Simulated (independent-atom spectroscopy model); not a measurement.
Calculated thin-foil intensities (RBEB ionisation, xraylib yields and rates) for an ideal detector. Only a fixed set of main lines is modelled (Kα, Kβ; from Sc Lℓ, Lη, Lα, Lβ1-4,6,15, Lγ1-3; from Gd Mα and Mβ, which are rough), and Siegbahn partners within 80 eV are merged at their weighted mean. Lines under 0.5 % are left out. Conditions: 60 keV beam, spectrum up to 10 keV.

Question: Every element of the compound shows at least one peak. Which elements are present, and in what ratio?

```csv
energy (keV),relative intensity
2.010,32.6
2.136,1.4
2.195,55.7
2.281,29.5
2.307,100.0
2.464,6.2
8.722,1.3
9.899,2.6
9.989,22.8
```

In this model the signal per atom, relative to the largest, is 0.585 for the peak at 2.010, 1.00 for the peak at 2.195, 0.599 for the peak at 2.307.

Answer: HgPS₃. Assignments: 2.010 P Kα1,2, 2.136 P Kβ1,3, 2.195 Hg Mα1,2, 2.281 Hg Mβ, 2.307 S Kα1,2, 2.464 S Kβ1,3, 8.722 Hg Lℓ, 9.899 Hg Lα2, 9.989 Hg Lα1. Intensity over signal per atom gives P 32.6/0.585 ≈ 56, Hg 55.7/1.00 ≈ 56, S 100.0/0.599 ≈ 170, in the ratio 1 : 1 : 3.
